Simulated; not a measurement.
The system is EuZn2P2.

```xyz
5
Lattice="4.0642 0.0000 0.0000 -2.0321 3.5197 0.0000 0.0000 0.0000 6.9107" Properties=species:S:1:pos:R:3 pbc="T T T"
Eu    0.0000    0.0000    0.0000
Zn    0.0000    2.3465    4.3818
Zn    2.0321    1.1732    2.5289
P     0.0000    2.3465    1.8675
P     2.0321    1.1732    5.0432
```

The cell is a database's computed one.

Base run:

```yaml
Program: an electronic-structure code
Functional: PBEsol
Potentials_or_basis: all-electron LAPW, scalar-relativistic
Cutoff: 235 eV
Density_cutoff: 938 eV
Basis_error_allowed: 0.002 eV/atom
k_mesh: 8 × 8 × 4
Occupations: fermi-dirac, width 0.05 eV
Spin: collinear spin, ferromagnetic start
Starting_moments: "[7.0, 0.0, 0.0, 0.0, 0.0] μB"
```

Its results: pressure -3.1 GPa; net moment 6.99 μB per cell; site moments Eu +6.83; Zn +0.01; P -0.02 μB; largest force 0.133 eV/Å.

Question: The run is repeated on the same cell with these changes: functional from PBEsol to LDA. What comes out?

Answer: Pressure -5.6 GPa; net moment 6.99 μB per cell; site moments Eu +6.82; Zn +0.01; P -0.02 μB; largest force 0.058 eV/Å.

LDA binds more tightly than PBEsol, so the same cell stands under less pressure.

Caveats: an open f shell can end in a state above the lowest; a cell with one magnetic atom can't hold antiferromagnetic order, which such compounds often take.

Not every run made on this cell is shown here.

Wall-clock times with 5 atoms in the input: PBEsol band structure, 42 s; LDA band structure, 44 s. They ran on 4 threads of Arm Neoverse V2. Launch command: `dft run input.yaml --threads 4 --pin off --max-ram 14336MiB --backend cpu --events-out ev --progress --plain --runs-dir out`. Each time covers all that its run computed. The hosts were shared, and the program was a development build.
